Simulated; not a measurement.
## TiMo (Cmmm)

The calculation used an electronic-structure code, DFT PBE, scalar-relativistic, plane waves, PAW.

Cutoff 420 eV; k points 16×16×10 on the computed 2-atom cell (Γ-centred); Gaussian smearing, width 0.10 eV; no spin polarisation.

The structure is relaxed at this level of theory with its symmetry kept. Whether it is the stable form of this composition wasn't checked.

Space group Cmmm (No. 65). a = 3.184 Å, b = 4.663 Å, c = 4.299 Å, α = 90.00°, β = 90.00°, γ = 90.00°
| atom | site | symmetry | x | y | z |
| --- | --- | --- | --- | --- | --- |
| Ti | 2c | mmm | 0.5000 | 0.0000 | 0.5000 |
| Mo | 2a | mmm | 0.0000 | 0.0000 | 0.0000 |

Problem. Formation energy from the elements' standard states (uncorrected)?

Solution. -0.077 eV/atom.

Problem. Density of states at the Fermi level?

Solution. 2.35 states/eV per cell.

Problem. Löwdin character within 0.5 eV of the Fermi level?

Solution. Ti 3d 54 %, Mo 4d 31 %, unprojected 6 %.

Problem. Bulk modulus?

Solution. 176 GPa.

Problem. Its pressure derivative?

Solution. 3.8.

Problem. Bader charges (e)?

Solution. Ti (1 in the cell) 0.82, Mo (1 in the cell) -0.82.

Run times: 11 of the runs behind this needed 3.3 to 69 s of wall time each (median 31 s), on 1 to 4 threads of Arm Neoverse V2 (where recorded). Some hosts were shared, and the program was a development build.
